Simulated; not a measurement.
What is wrong with this input? (SiO₂)

The input below was meant for crystalline SiO₂, with PBE, plane waves and PAW.

```yaml
crystal:
  lattice:
    - [3.9755720963, 2.29529762, 2.6165425814]
    - [-3.9755720963, 2.29529762, 2.6165425814]
    - [0.0, -4.59059524, 2.6165425814]
  atoms:
    - { symbol: Si, position: [0.71567092, 0.28432908, 0.5] }
    - { symbol: Si, position: [0.5, 0.71567092, 0.28432908] }
    - { symbol: Si, position: [0.28432908, 0.5, 0.71567092] }
    - { symbol: O, position: [0.30948823, 0.69051177, 0.5] }
    - { symbol: O, position: [0.5, 0.30948823, 0.69051177] }
    - { symbol: O, position: [0.69051177, 0.5, 0.30948823] }
    - { symbol: O, position: [0.0, 0.333518335, 0.666481665] }
    - { symbol: O, position: [0.666481665, 0.0, 0.333518335] }
    - { symbol: O, position: [0.333518335, 0.666481665, 0.0] }
basis:
  ecutwfc: 420
kpoints:
  mp_grid: { grid: [6, 6, 6] }
hamiltonian:
  xc: pbe
scf:
  occupations: { method: gaussian, width: 0.02 }
  max_iter: 12
  convergence: { dr2_threshold: "1e-19 eV" }
output:
  forces: true
  stress: true
  eigenvalues: true
```

Command:

```bash
dft run input.yaml --threads 2 --pin off --max-ram 5120MiB --backend cpu --events-out ev --progress --plain --runs-dir out
```

The program printed (HF is the Harris–Foulkes energy, dr2 the density residual in eV):

```text
Pseudopotential: Si, paw, valence charge 4, recommended cutoff 420 eV (normal)
Pseudopotential: O, paw, valence charge 6, recommended cutoff 420 eV (normal)
Crystal: 9 atoms, lattice volume = 143.258 Å³
Basis set: ecut = 420 eV, 2799 PW (Γ), exchange–correlation on 72×72×72 points (8 copies of the dense FFT grid, shifted against one another)
Bands: 33, of which v1, the nominal top of the filled ones, is band 24 counted from 1 (23 counted from 0)
Symmetry: 6 space group operations
Space group: R32 (ITA 155), of the structure as read, at distance tolerance 5.2e-5 Å
k-points: 32 of 216 (time reversal used)
Initial density: superposition of atomic densities, corrected by the library's trained network
SCF iter   1: HF=-5322.013175 eV  Δρ=2.13e-3  dr2=5.25e-3
SCF iter   2: HF=-5322.013554 eV  Δρ=8.49e-4  dr2=7.83e-4
SCF iter   3: HF=-5322.013990 eV  Δρ=3.36e-4  dr2=1.86e-4
automatic band count: iteration 3 solves 32 bands in place of 33: the levels show a gap, and the empty bands left out lie too high to hold charge; the band table lists the bands solved (type scf.n_extra_bands for more)
SCF iter   4: HF=-5322.014092 eV  Δρ=8.38e-5  dr2=1.32e-5
   ...
SCF iter  10: HF=-5322.013758 eV  Δρ=1.56e-8  dr2=3.44e-13
SCF iter  11: HF=-5322.013758 eV  Δρ=3.91e-9  dr2=1.67e-14
SCF iter  12: HF=-5322.013758 eV  Δρ=2.27e-9  dr2=5.06e-15
automatic band count: iteration 12 solves 33 bands in place of 32: the SCF can't look for a level among the bands left out, or has no iteration left to take one in, so it keeps every band
Error: did not converge after 12 iterations: dr2 = 5.06e-15 (threshold 1.00e-19), under the density mixer `msr1`, which `scf.mixing.algorithm: auto` chose by the deck's other keys (type `scf.mixing.algorithm: msr1` to keep it); raise `scf.max_iter`, which need not help a stalled SCF …
```

Problem. Which fault does the input hold?
A. An SCF threshold too tight for the iterations allowed
B. A Hubbard U on a shell that the atom lacks
C. A relaxation cut at too few steps
D. A smearing that washes the moments out
E. Spin-orbit coupling without non-collinear spin

Solution. A. The residual can't fall so far within the iterations allowed. The cure is the default threshold.

Mended input, as a difference:

```diff
 scf:
-  max_iter: 12
-  convergence: { dr2_threshold: "1e-19 eV" }
```

With the mended input the run converges and gives a pressure of 4.06 GPa, a largest force of 0.421 eV/Å, a gap on the mesh of 5.72 eV.

The mended run took 4.5 s on 2 threads of Intel(R) Xeon(R) 6975P-C (Granite Rapids) (shared host), peak memory 0.46 GiB.

This form isn't the usual stable structure of the compound.